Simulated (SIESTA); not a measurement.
## CuO (Tenorite) in SIESTA: the effect of functional

Crystal: CuO (Tenorite).

```
Cu O
1.0
     2.34185   -1.71130    0.00000
     2.34185    1.71130    0.00000
    -0.85003    0.00000    5.05787
Cu O
2 2
Cartesian
  0.7459 -0.8557 2.5289
  1.1709 0.8557 0.0000
  1.7043 0.2793 3.7934
  2.1293 -0.2793 1.2645
```

Alike in all runs:

```yaml
Program: SIESTA 5.4.2
Task: band structure
Basis: DZP (energy shift 0.003 Ry; two zetas on semicore shells)
Grid_cutoff: 800 Ry
Energy_shift: 0.003 Ry
k_mesh: 10 × 10 × 5
Occupations: fermi-dirac, width 0.05 eV
Spin: no spin polarisation
```

```csv
functional,potentials or basis,pressure (GPa),largest force (eV/Å)
AM05,PseudoDojo 0.4 standard (PBEsol files),-1.3,0.22
BLYP,PseudoDojo 0.4 standard (PBE files),?,?
vdW-DF-cx,PseudoDojo 0.4 standard (PBE files),0.9,0.14
```

Problem. What does the run with functional BLYP give?

Solution. Pressure 13.6 GPa; largest force 0.08 eV/Å.

Caveats: short orbitals over semicore shells can move pressures by several GPa; the potentials were made for another functional, which shifts forces and pressure; the basis of atomic orbitals isn't converged, which shifts pressures, moduli and gaps; the run has no spin polarisation.

Runs at the PBE level aren't shown here.

Wall time of the runs with 4 atoms in the input: AM05 band structure, 2.2 min; BLYP band structure, 2.5 min; vdW-DF-cx band structure, 3.5 min. They ran on one thread of Intel Xeon at 2.5 GHz (Skylake/Cascade Lake). Launch command: `siesta < CuO.fdf > CuO.out 2>&1`. The times give a sense of scale, and aren't a controlled comparison. The hosts were shared with other jobs, which can slow a run.
